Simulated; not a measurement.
# LiAlO₂ (R-3m) under several functionals

Plane-wave DFT with scalar-relativistic PAW potentials. The same structure was relaxed (cell and atoms, symmetry kept) in separate runs at each level. Whether it is the stable form of this composition wasn't checked. No spin polarisation.

How do the levels LDA, PBE, r2SCAN compare?

```tsv
level	cutoff (eV)	k mesh	V (Å³/atom)	a (Å)	c (Å)	gap (eV)
LDA	420	9×9×9	7.735	2.772	13.945	6.85
r2SCAN	500	9×9×9	7.994	2.797	14.162	7.48
PBE	420	9×9×9	8.266	2.825	14.348	6.18
```

The usual order of volumes, LDA < PBE, holds here (7.735, 8.266 Å³/atom). As a rule LDA overbinds; PBE's gradient term for exchange weakens bonds. r2SCAN lies 3.3 % under PBE in volume. Each gap belongs to its own cell, so it mixes the functional's effect with that of the volume; gaps are the least found on the k mesh or on a band path.

An odd mesh misses points on the zone edge, so a gap read on it can be too wide.

Timing: 3 timed runs behind this (inputs of 4 atoms) took 7 to 50 s of wall time each, on 1 to 4 threads of Arm Neoverse N1 or Intel Xeon Platinum 8488C (Sapphire Rapids), where recorded. Some hosts were shared with other jobs. The program was a development build.
